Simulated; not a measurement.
# YbS (Fm-3m): equation of state

The task here is to estimate one member of a computed series from the others.

Program: an electronic-structure code. Level of theory: DFT PBE, scalar-relativistic, plane waves, PAW. These are calculated values, not measurements.

**The starting structure**

Symmetry: Fm-3m, No. 225, cubic system. The conventional cell has a = 5.582 Å, b = 5.582 Å, c = 5.582 Å, α = 90.00°, β = 90.00°, γ = 90.00°. Yb (site symmetry m-3m) has 6 S at 2.79 Å as nearest neighbours. S (site symmetry m-3m) is surrounded by 6 Yb at 2.79 Å.

Structure file:

```cif
data_structure
_symmetry_space_group_name_H-M 'Fm-3m'
_symmetry_Int_Tables_number 225
_cell_length_a 5.5822
_cell_length_b 5.5822
_cell_length_c 5.5822
_cell_angle_alpha 90.000
_cell_angle_beta 90.000
_cell_angle_gamma 90.000
_cell_volume 173.95
loop_
_atom_site_label
_atom_site_type_symbol
_atom_site_symmetry_multiplicity
_atom_site_Wyckoff_symbol
_atom_site_fract_x
_atom_site_fract_y
_atom_site_fract_z
_atom_site_occupancy
Yb1 Yb 4 b 0.50000 0.00000 0.00000 1
S1 S 4 a 0.00000 0.00000 0.00000 1
```

An earlier run at PBE left this cell at 21.744 Å³/atom and 0.00 GPa (10×10×10 mesh).

Volume factors to run: 0.980, 1.020, 0.960, 1.040.

Set-up of the first run:

File input.yaml:

```yaml
crystal:
  lattice:
    - [0.0, 2.7723849681, 2.7723849681]
    - [2.7723849681, 0.0, 2.7723849681]
    - [2.7723849681, 2.7723849681, 0.0]
  atoms:
    - { symbol: Yb, position: [0.5, 0.5, 0.5] }
    - { symbol: S, position: [0.0, 0.0, 0.0] }
basis:
  ecutwfc: 420
  ecutrho_ratio: 4
kpoints:
  mp_grid: { grid: [10, 10, 10] }
hamiltonian:
  xc: pbe
scf:
  occupations: { method: gaussian, width: 0.05 }
output:
  forces: true
  stress: true
  eigenvalues: true
```

On the command line:

```console
$ dft run input.yaml --threads 1 --pin off --max-ram 2560MiB --backend cpu --events-out ev --progress --plain --runs-dir out
```

Among the steps run: At 0.980 of the relaxed volume; Scaling the volume by 1.020; At 0.960 of the relaxed volume; Volume × 1.040.

One table of the session follows, with a row left open; its other results are not shown here.

It belongs to the step «The fit». 

```
volume (Å³/atom)  energy (meV/atom)  pressure (GPa)
          20.874               7.18            2.72
          21.309               1.74            1.29
          21.744               0.00            0.00
          22.179                  ?               ?
          22.614               6.17           -2.20
```

Estimate the missing values for volume (Å³/atom) = 22.179.

Worked estimate for «energy (meV/atom)». A straight line through the neighbours (21.744, 0.00) and (22.614, 6.17) gives 0.00 + (6.17 − 0.00) × (22.179 − 21.744) / (22.614 − 21.744) = 3.08; a parabola fitted to 3 rows on both sides gives 1.48.

As computed: energy (meV/atom): 1.59; pressure (GPa): -1.16. In «energy (meV/atom)» the line misses by +1.49 and the parabola by -0.11.

Timing: 5 of the runs behind this (PBE single point; inputs of 2 atoms) needed 2.5 to 22 s of wall time each (median 2.7 s), on one thread of Intel Xeon Platinum 8259CL (Skylake/Cascade Lake). The hosts were shared, so the times are rough. The program was a development build.
